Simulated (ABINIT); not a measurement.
A calculation with ABINIT 10.8.3 (patched build) of InAs (native input, structure from a POSCAR):

Contents of run.abi:

```
# Pseudopotentials
pp_dirpath "./"
pseudos "In.GGA_PBE-JTH.xml, As.GGA_PBE-JTH.xml"

# Structure
structure "poscar:POSCAR"
natom 4

# Plane-wave basis
ecut 598.650497 eV
pawecutdg 44.0
pawxcdev 0

# k points
kptopt 1
ngkpt 7 7 4
nshiftk 1
shiftk 0.0 0.0 0.0

# Exchange and correlation
ixc 11

# Bands and occupations
nband 34
occopt 3
tsmear 0.05 eV

# SCF cycle
nstep 100
tolvrs 1.0e-9

# Output
iomode 3
prtwf 0
prtden 0
prteig 0
prtebands 0
enunit 1
```

Contents of POSCAR:

```
InAs
1.0
    4.3113997005      0.0000000000      0.0000000000
   -2.1556998503      3.7337816665      0.0000000000
    0.0000000000      0.0000000000      7.0887855800
In As
2 2
Direct
    0.3333333333      0.6666666667      0.0005881400  In
    0.6666666667      0.3333333333      0.5005881400  In
    0.3333333333      0.6666666667      0.3749118600  As
    0.6666666667      0.3333333333      0.8749118600  As
```

Potentials or basis: JTH PAW PBE v2.0.

Command:

```bash
$ abinit run.abi > log 2>&1
```

Measurements of this composition are mostly on another form, of space group No. 216.

Q: Write the same calculation in another form: ASE script, Cartesian positions.

A: As run:

File run.py:

```python
import json, os
import numpy as np
from ase.units import GPa
from ase.calculators.abinit import Abinit, AbinitProfile
from ase.io import read

atoms = read('InAs.xyz')

profile = AbinitProfile(command='abinit', pp_paths=[os.path.abspath('pseudos')])
params = dict(
    pps='pawxml', xc='PBE',
    ecut=598.6505,
    pawecutdg=1197.301,
    pawxcdev=0,
    kptopt=1,
    ngkpt=[7, 7, 4],
    nshiftk=1,
    shiftk=[0.0, 0.0, 0.0],
    ixc=11,
    nband=34,
    occopt=3,
    tsmear=0.05,
    nstep=100,
    tolvrs=1e-09,
    prtwf=0,
    prtden=0,
)

atoms.calc = Abinit(profile=profile, directory='run', **params)
energy = atoms.get_potential_energy()
forces = atoms.get_forces()
stress = atoms.get_stress()
print(f'energy {energy:.6f} eV')
print('forces (eV/A)')
print(np.round(forces, 5))
print('stress (GPa, Voigt, tension positive)', np.round(stress / GPa, 4))
json.dump(dict(energy=energy, forces=forces.tolist(), stress=stress.tolist(), cell=atoms.cell.tolist(), frac=atoms.get_scaled_positions(wrap=False).tolist()), open('results.json', 'w'))
```

The input InAs.xyz:

```xyz
4
Lattice="4.3113997005 0.0000000000 0.0000000000 -2.1556998503 3.7337816665 0.0000000000 0.0000000000 0.0000000000 7.0887855800" Properties=species:S:1:pos:R:3 pbc="T T T"
In    -0.0000000002      2.4891877778      0.0041691984
In     2.1556998504      1.2445938887      3.5485619884
As    -0.0000000002      2.4891877778      2.6576697869
As     2.1556998504      1.2445938887      6.2020625769
```

Potentials or basis: JTH PAW PBE v2.0.

The run is started by

```console
$ python run.py
```

Both were run:

|  | native input, structure from a POSCAR | ASE script, Cartesian positions |
| --- | --- | --- |
| Pressure | 2.0 GPa | 2.0 GPa |
| Largest force | 0.006 eV/Å | 0.006 eV/Å |
| Band gap on the k mesh | none (metal or under the smearing width) | none (metal or under the smearing width) |
| Valence electrons inside the program's atomic spheres | In 11.19; As 12.67 | In 11.19; As 12.67 |

Keys that steer only the numerical path or the files written may differ.

Caveat: this crystal is a semiconductor, whose small gap the functional closes, so the metal is an error of the method.

Run times: two timed runs behind this (PBE single point; inputs of 4 atoms) took 2.6 min of wall time each, on one thread of Arm Neoverse V1. The hosts were shared with other jobs, which can slow a run.
